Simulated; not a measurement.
Crystal: Cr3As.

```
CELL_PARAMETERS angstrom
-1.73572 1.73572 4.09065
1.73572 -1.73572 4.09065
1.73572 1.73572 -4.09065
ATOMIC_POSITIONS crystal
As 0.00000 0.00000 0.00000
Cr 0.50000 0.50000 0.00000
Cr 0.25000 0.75000 0.50000
Cr 0.75000 0.25000 0.50000
```

The cell comes from a database or a generator and needn't be the stable form of this composition.

```yaml
Program: an electronic-structure code
Task: relaxation of cell and atoms
Functional: PBEsol
Potentials_or_basis: all-electron LAPW, scalar-relativistic
Basis_error_allowed: 0.002 eV/atom
k_mesh: 11 × 11 × 11
Occupations: fermi-dirac, width 0.05 eV
Spin: collinear spin, ferromagnetic start
Starting_moments: "[0.0, 3.0, 3.0, 3.0] μB"
```

At the start: volume 12.32 Å³/atom.

Task: Where does the relaxation end?

Result: Over 6 steps the energy falls by 14.5 meV/atom and the volume is 11.81 Å³/atom (-4.1 %); space group I4/mmm (No. 139, to 0.05 Å); moment 0.76 μB per cell.

Step by step:
| step | energy change (eV) | largest force (eV/Å) | volume (Å³) |
| --- | --- | --- | --- |
| 1 | 0.0000 | 0.0000 | 49.30 |
| 2 | -0.0575 | 0.0000 | 47.43 |
| 3 | -0.0580 | 0.0000 | 47.24 |
| 4 | -0.0580 | 0.0000 | 47.25 |
| 5 | -0.0580 | 0.0000 | 47.25 |
| 6 | -0.0580 | 0.0000 | 47.25 |

Final structure:
```
CELL_PARAMETERS angstrom
-1.71653 1.71653 4.00941
1.71653 -1.71653 4.00941
1.71653 1.71653 -4.00941
ATOMIC_POSITIONS crystal
As 0.00000 0.00000 0.00000
Cr 0.50000 0.50000 0.00000
Cr 0.25000 0.75000 0.50000
Cr 0.75000 0.25000 0.50000
```

Caveat: the starting moments weren't kept.

The PBEsol cell relaxation behind this (4 atoms in its input) needed 7.3 min of wall time on 4 threads of Intel Xeon at 2.5 GHz (Skylake/Cascade Lake), with a peak memory of 1.4 GiB. Launch command: `dft run input.yaml --threads 4 --pin off --max-ram 12288MiB --backend cpu --events-out ev --progress --plain --runs-dir out`. The host was shared with other jobs. The program was a development build.
